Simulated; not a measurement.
# SnS2: how the energy converges with the cutoff

SnS2, I-42d, a = 5.926 Å, c = 9.822 Å. This isn't the usual stable structure of the compound. The program: PBE, PAW, cutoff varied, Γ-centred 6×6×6 mesh on 6 atoms, Gaussian smearing 0.02 eV; no spin polarisation. Single points at one geometry, the cutoff alone changed; ΔE is the energy at zero smearing over the run at 850 eV (runs within 0.3 meV/atom of it are left out). The runs up to 380 eV lie under the cutoff recommended for these PAW datasets.

```
cutoff (eV)  ΔE (meV/atom)
        150              ?
        200        1918.87
        250         237.43
        300          25.30
        350           4.34
        380           2.25
        420           1.04
        460           0.45
```

Task: Assume ΔE falls exponentially with the cutoff, fit y = ln ΔE against x, the cutoff in eV, to the other rows, and predict the missing value.

Result: y = 7.559, 5.470, 3.231, 1.468, 0.811, 0.039, -0.799. Means x = 337.1, y = 2.5399; Σ(Δx)² = 51743, ΣΔxΔy = -1675; the slope is their ratio. y = 13.45 − 0.03236 x, a factor of ten per 71 eV. At 150 eV this gives ΔE = 5409.98 meV/atom. The run gave 14265.92, a ratio of 0.38. Between neighbouring rows the decay runs from a factor of ten per 51 eV to one per 119 eV, so one exponential is only a rough guide.

Timing: 12 of the runs behind this (PBE single point; inputs of 6 atoms) needed 5.8 to 44 s of wall time each (median 14 s), on one thread of Arm Neoverse V1 or Arm Neoverse V2. Launch command: `dft run input.yaml --threads 1 --pin off --max-ram 2560MiB --backend cpu --events-out ev --progress --plain --runs-dir out`. The hosts were shared, and the program was a development build.
